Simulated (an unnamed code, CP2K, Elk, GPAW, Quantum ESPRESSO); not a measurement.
Ag: equilibrium volume by level of theory

**What was measured.** The equilibrium volume of Ag (Silver) (Fm-3m) is reported as 17.05 Å³/atom (arxiv:1608.01376). The runs below try to reproduce it.

```cif
data_structure
_symmetry_space_group_name_H-M 'Fm-3m'
_symmetry_Int_Tables_number 225
_cell_length_a 4.0855
_cell_length_b 4.0855
_cell_length_c 4.0855
_cell_angle_alpha 90.000
_cell_angle_beta 90.000
_cell_angle_gamma 90.000
_cell_volume 68.19
loop_
_atom_site_label
_atom_site_type_symbol
_atom_site_symmetry_multiplicity
_atom_site_Wyckoff_symbol
_atom_site_fract_x
_atom_site_fract_y
_atom_site_fract_z
_atom_site_occupancy
Ag1 Ag 4 a 0.00000 0.00000 0.00000 1
```

```tsv
rung	level	program and potentials	cutoff (eV)	k mesh	smearing	task	core time	chip	equilibrium volume (Å³/atom)	miss	notes
GGA + dispersion	revPBE+D3(BJ)	unnamed code, all-electron LAPW, scalar-relativistic	-	11 × 11 × 11	fermi-dirac 0.05	relaxation of cell and atoms	13 s	Arm Neoverse V1	16.48	-3.3 %	-
GGA	RPBE	unnamed code, all-electron LAPW, scalar-relativistic	-	11 × 11 × 11	fermi-dirac 0.05	relaxation of cell and atoms	17 s	Arm Neoverse V1	18.66	+9.4 %	-
GGA + dispersion	OLYP+D3(zero damping)	GPAW, PAW data sets generated for this functional	600	11 × 11 × 11	fermi-dirac 0.05	equation of state	-	AMD EPYC 9R14 Zen 4	16.72	-1.9 %	-
non-local van der Waals functional	vdW-DF-cx	GPAW, GPAW PAW data sets (gpaw-data 1.2.1)	600	11 × 11 × 11	fermi-dirac 0.05	equation of state	-	AMD EPYC 9R14 Zen 4	17.27	+1.3 %	potentials made for PBE
GGA	PBE	Elk, all-electron APW+lo, large basis	-	11 × 11 × 11	fermi-dirac 0.05	equation of state	-	Arm Neoverse V1	17.79	+4.3 %	-
GGA + dispersion	OLYP+D4	Quantum ESPRESSO, PseudoDojo 0.4.1 SR PBE standard	1116	11 × 11 × 11	fermi-dirac 0.05	equation of state	-	Arm Neoverse V1	16.14	-5.3 %	potentials made for PBE
non-local van der Waals functional	optB86b-vdW	Quantum ESPRESSO, PseudoDojo 0.4.1 SR PBE standard	1116	11 × 11 × 11	fermi-dirac 0.05	equation of state	-	Intel Xeon Ice Lake	17.09	+0.2 %	potentials made for PBE
GGA	PBE	CP2K, POTENTIAL_UZH Ag GTH-PBE-q11; TZVP-MOLOPT-PBE-GTH basis	-	11 × 11 × 11	fermi-dirac 0.05	equation of state	-	Arm Neoverse V1	17.75	+4.1 %	atomic basis
```

Times are single runs on shared hosts, so they are rough; meshes, cutoffs and the tasks' sizes weigh on the time. All rows: no spin polarisation. Smearing widths are in eV. For a metal such meshes aren't converged. Meshes are those of the run's cell of 1 atom unless a note names another. Relaxations start from the cell shown or near it and stop with a little pressure left. Misses use the values as printed. Runs on faulty files, with rough fits or with known faults for this quantity aren't shown. No row holds spin-orbit coupling.

By rung: GGA + dispersion 16.14 to 16.72; GGA 17.79 to 18.66; non-local van der Waals functional 17.09 to 17.27; GGA in atomic bases 17.75 (Å³/atom). Measured: 17.05 Å³/atom (arxiv:1608.01376). Closest, coarse meshes and atomic bases left aside, is optB86b-vdW (+0.2 %), and PBE misses by +4.3 % on plain settings. The runs are for a static lattice, while measurements hold temperature and zero-point motion.

Quantum ESPRESSO was version 7.5.
